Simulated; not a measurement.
SiO2:

```
Si O
1.0
     5.06907    0.00000    0.00000
    -2.53454    4.38995    0.00000
     0.00000    0.00000    8.55849
Si O
4 8
Direct
  0.33333 0.66667 0.43713
  0.33333 0.66667 0.06287
  0.66667 0.33333 0.56287
  0.66667 0.33333 0.93713
  0.42126 0.00000 0.00000
  0.33333 0.66667 0.25000
  0.66667 0.33333 0.75000
  0.00000 0.57874 0.50000
  0.57874 0.57874 0.00000
  0.57874 0.00000 0.50000
  0.42126 0.42126 0.50000
  0.00000 0.42126 0.00000
```

The cell comes from a database or a generator and needn't be the stable form of this composition.

Base run:

* Program: an electronic-structure code
* Functional: PBE
* Potentials or basis: built-in PAW
* Cutoff: 250 eV
* Density cutoff: 1000 eV
* k mesh: 6 × 6 × 3
* Occupations: fermi-dirac, width 0.05 eV
* Spin: no spin polarisation

Its results: band gap on the k mesh 5.44 eV, indirect (least direct gap 5.46 eV); pressure 6.1 GPa; largest force 0.442 eV/Å.

The run is repeated on the same cell with these changes: functional from PBE to LDA; cutoff from 250 eV to 420 eV (not typed: the program's choice for these potentials). What comes out?

Band gap on the k mesh 5.41 eV, indirect (least direct gap 5.43 eV); pressure -1.4 GPa; largest force 0.058 eV/Å.

LDA binds more tightly than PBE, so the same cell stands under less pressure.

Caveats: odd divisions of the mesh miss points on the zone boundary, where band edges often lie, so the gap on the mesh can be too wide (some runs); the pressure holds a Pulay correction of +57.9 GPa for the finite cutoff (some runs); the cutoff lies under the one recommended for these potentials (some runs); the PAW data sets come from PBE, with cores solved anew for the run's functional, which leaves a small shift of forces and pressure (some runs).

A k mesh can miss the band edges.

Wall-clock times with 12 atoms in the input: PBE single point, 1.2 s; LDA band structure, 30 s. They ran on 4 threads of Arm Neoverse V2. Launch command: `dft run input.yaml --threads 4 --pin off --max-ram 11264MiB --backend cpu --events-out ev --progress --plain --runs-dir out`. The times give a sense of scale, and aren't a controlled comparison. The hosts were shared, and the program was a development build.
